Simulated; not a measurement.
Input and command of a plane-wave DFT calculation:

```yaml
crystal:
  lattice:
    - [4.2982410557, 0.0, 0.0]
    - [0.0, 4.2982410557, 0.0]
    - [0.0, 0.0, 4.2982410557]
  atoms:
    - { symbol: Cu, position: [0.2376616951, 0.2541127683, 0.2582255366] }
    - { symbol: Cu, position: [0.2623383049, 0.7623383049, 0.75] }
    - { symbol: Cu, position: [0.7541127683, 0.7376616951, 0.2417744634] }
    - { symbol: Cu, position: [0.7458872317, 0.2458872317, 0.75] }
    - { symbol: O, position: [0.0, 0.0, 0.0] }
    - { symbol: O, position: [0.5, 0.5, 0.5] }
basis:
  ecutwfc: 420
kpoints:
  mp_grid: { grid: [8, 8, 8] }
hamiltonian:
  xc: pbe
scf:
  occupations: { method: gaussian, width: 0.05 }
output:
  forces: true
  stress: true
  eigenvalues: true
```

```bash
dft run input.yaml --threads 2 --pin off --max-ram 5120MiB --backend cpu --events-out ev --progress --plain --runs-dir out
```

Processor: Intel(R) Xeon(R) Processor @ 2.50GHz (Skylake/Cascade Lake), 2 threads, on a host shared with other jobs.

Q: Estimate time, memory and problem size.

A: About 64 s on 2 threads of Intel(R) Xeon(R) Processor @ 2.50GHz (Skylake/Cascade Lake) (shared host), peak memory 0.68 GiB. It solves 53 bands at 150 k points (the mesh reduced by symmetry) with about 1551 plane waves, in 9 SCF iterations.
